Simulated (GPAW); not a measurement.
Crystal: LiF.

```
F Li
1.0
     2.55953    0.00000    0.00000
     0.00000    2.55953    0.00000
     0.00000    0.00000    2.55953
F Li
1 1
Direct
  0.50000 0.50000 0.50000
  0.00000 0.00000 0.00000
```

Measurements of this composition are mostly on another form, of space group No. 225.

```yaml
Program: GPAW 26.7.0
Task: relaxation of cell and atoms
Functional: LDA
Potentials_or_basis: the program's PAW data sets (release 1.2.1) made for this functional
Cutoff: 800 eV
Basis: pw
k_mesh: 10 × 10 × 10
Occupations: gaussian, width 0.1 eV
Spin: no spin polarisation
```

At the start: pressure -8.2 GPa; volume 8.38 Å³/atom.

Problem. How do energy, volume and symmetry change on relaxing?

Solution. Over 7 steps the energy falls by 13.3 meV/atom and the volume is 7.49 Å³/atom (-10.7 %); space group Pm-3m (No. 221, to 0.05 Å).

The path:
```
step  energy change (eV)  largest force (eV/Å)  pressure (GPa)  volume (Å³)
   1              0.0000                0.0000           -8.21        16.77
   2             -0.0042                0.0000           -7.84        16.66
   3             -0.0112                0.0000           -7.09        16.45
   4             -0.0195                0.0000           -5.93        16.16
   5             -0.0264                0.0000           -4.34        15.80
   6             -0.0296                0.0000           -2.30        15.40
   7             -0.0267                0.0000            0.15        14.98
```

Final structure:
```yaml
crystal:
  lattice:
    - [2.46522, 0.00000, 0.00000]
    - [0.00000, 2.46522, 0.00000]
    - [0.00000, 0.00000, 2.46522]
  atoms:
    - { symbol: F, position: [0.50000, 0.50000, 0.50000] }
    - { symbol: Li, position: [0.00000, 0.00000, 0.00000] }
```

Caveat: the data sets keep Ga 3d, Li 1s and Be 1s frozen, and some such compounds lay over 1.5 % in volume off other programs; the real-space grid changes only in steps as the cell moves.

Run time: the LDA cell relaxation behind this (2 atoms in its input) needed 67 s of wall time on one thread of Arm Neoverse V1. The host was shared with other jobs, which can slow a run.
